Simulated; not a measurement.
# BiSe (P-3m1): energy and pressure against volume

One table from this session's results is given with a row withheld; the runs are named, their logs left out.

Method: DFT PBEsol, scalar-relativistic, plane waves, PAW.

### The structure to begin with

It takes space group P-3m1 (No. 164, trigonal). Conventional cell: a = 4.204 Å, b = 4.204 Å, c = 22.760 Å, α = 90.00°, β = 90.00°, γ = 120.00°. Bi (site symmetry 3m) is surrounded by 3 Bi at 3.01 Å and 3 Se at 3.43 Å. Bi (site symmetry 3m) has 6 Se at 2.89 to 3.05 Å as nearest neighbours. Bi (site symmetry 3m) is surrounded by 6 Se at 2.86 to 3.08 Å. Se (site symmetry 3m) has 6 Bi at 2.89 to 3.43 Å as nearest neighbours. Se (site symmetry 3m) is surrounded by 6 Bi at 3.05 to 3.08 Å. Se (site symmetry 3m) has 3 Bi at 2.86 Å as nearest neighbours.

Coordinates:

```
Bi Se
1.0
     4.20402    0.00000    0.00000
    -2.10201    3.64079    0.00000
     0.00000    0.00000   22.75956
Bi Se
6 6
Direct
  0.66667 0.33333 0.46072
  0.33333 0.66667 0.53928
  0.66667 0.33333 0.71420
  0.33333 0.66667 0.28580
  0.00000 0.00000 0.87805
  0.00000 0.00000 0.12195
  0.00000 0.00000 0.64561
  0.00000 0.00000 0.35439
  0.66667 0.33333 0.20498
  0.33333 0.66667 0.79502
  0.66667 0.33333 0.94472
  0.33333 0.66667 0.05528
```

This cell comes from an earlier session at PBEsol: 29.030 Å³/atom at 0.01 GPa, on a 10×10×2 mesh.

Set-up of the first run:

input.yaml

```yaml
crystal:
  lattice:
    - [4.1472016604, 0.0, 0.0]
    - [-2.0736008302, 3.5915819925, 0.0]
    - [0.0, 0.0, 22.4519639953]
  atoms:
    - { symbol: Bi, position: [0.6666666667, 0.3333333333, 0.4607176458] }
    - { symbol: Bi, position: [0.3333333333, 0.6666666667, 0.5392823542] }
    - { symbol: Bi, position: [0.6666666667, 0.3333333333, 0.714196723] }
    - { symbol: Bi, position: [0.3333333333, 0.6666666667, 0.285803277] }
    - { symbol: Bi, position: [0.0, 0.0, 0.8780504606] }
    - { symbol: Bi, position: [0.0, 0.0, 0.1219495394] }
    - { symbol: Se, position: [0.0, 0.0, 0.6456147365] }
    - { symbol: Se, position: [0.0, 0.0, 0.3543852635] }
    - { symbol: Se, position: [0.6666666667, 0.3333333333, 0.2049811207] }
    - { symbol: Se, position: [0.3333333333, 0.6666666667, 0.7950188793] }
    - { symbol: Se, position: [0.6666666667, 0.3333333333, 0.9447232657] }
    - { symbol: Se, position: [0.3333333333, 0.6666666667, 0.0552767343] }
basis:
  ecutwfc: 420
  ecutrho_ratio: 4
kpoints:
  mp_grid: { grid: [10, 10, 2] }
hamiltonian:
  xc: pbesol
scf:
  occupations: { method: gaussian, width: 0.05 }
output:
  forces: true
  stress: true
  eigenvalues: true
relax:
  f_tol: 0.01
  max_steps: 40
  cell: { stress_tol: 0.1, fix: [volume] }
```

Launch:

```bash
$ dft run input.yaml --threads 4 --pin off --max-ram 10240MiB --backend cpu --events-out ev --progress --plain --runs-dir out
```

Among the steps run: Volume × 0.96; Volume × 1.04; Volume × 0.92; Volume × 0.88; Volume × 0.84; Volume × 0.8.

One table of the session follows, with a row left open; its other results are not shown here.

```
volume (Å³/atom)  energy above the lowest (meV/atom)  pressure (GPa)
          23.224                               253.3            18.0
          24.385                               144.5            12.3
          25.546                                72.1             7.9
          26.707                                   ?               ?
          27.869                                 6.2             1.8
          29.030                                 0.0             0.0
          30.191                                 3.8            -0.8
```

Estimate the missing values for volume (Å³/atom) = 26.707.

Worked estimate for «energy above the lowest (meV/atom)». A straight line through the neighbours (25.546, 72.1) and (27.869, 6.2) gives 72.1 + (6.2 − 72.1) × (26.707 − 25.546) / (27.869 − 25.546) = 39.2; a parabola fitted to 4 rows on both sides gives 28.1.

**Answer.** energy above the lowest (meV/atom): 28.2; pressure (GPa): 4.4. In «energy above the lowest (meV/atom)» the line misses by +11.0 and the parabola by -0.1.

Caveats from the session: Other structures may be lower in enthalpy at these pressures.

Wall times with 12 atoms in the input, where recorded: PBEsol fixed-volume relaxation (6 runs), 67 s to 2.6 min each; PBEsol cell relaxation, 3.1 min. They ran on 4 threads of Arm Neoverse V1. Each time covers all that its run computed. The hosts were shared, and the program was a development build.
